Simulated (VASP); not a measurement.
Si18N23 (a cell with a defect), 41 atoms in the cell. The cell holds a defect, 41 atoms: a = 7.604 Å, b = 7.604 Å, c = 8.719 Å, α = 90.00°, β = 90.00°, γ = 120.00°.  The cell isn't the ideal one: N vacancy, charge +3, ions relaxed.

| Quantity | Value |
| --- | --- |
| Program | VASP 6.6.1 |
| Task | single point |
| Functional | PBE |
| Potentials or basis | VASP PAW PBE potentials, release 64 (Si, N) |
| Cutoff | 520 eV |
| k mesh | 3 × 3 × 2 |
| Occupations | fermi-dirac, width 0.01 eV |
| Spin | no spin polarisation |
| Dipole correction | no |
| Charge | 3 |
| Further INCAR settings | LREAL = Auto; ALGO = Fast; EDIFF = 1e-06; NBANDS = 120; NELECT = 184.0 |

Potentials or basis: VASP PAW PBE potentials, release 64 (Si, N).

Run with:

```sh
$ cat potpaw_PBE.64/Si/POTCAR potpaw_PBE.64/N/POTCAR > POTCAR
$ mpirun -np 1 vasp_std > vasp.out
```

Hardware: 1 thread of Intel(R) Xeon(R) Platinum 8488C (Sapphire Rapids) (shared host).

Question: How long does it take, and how much memory?

Answer: It took 25 min on 1 thread of Intel(R) Xeon(R) Platinum 8488C (Sapphire Rapids), on a shared host, peak memory 0.71 GiB. Counts: scf iterations 23, k points 10.
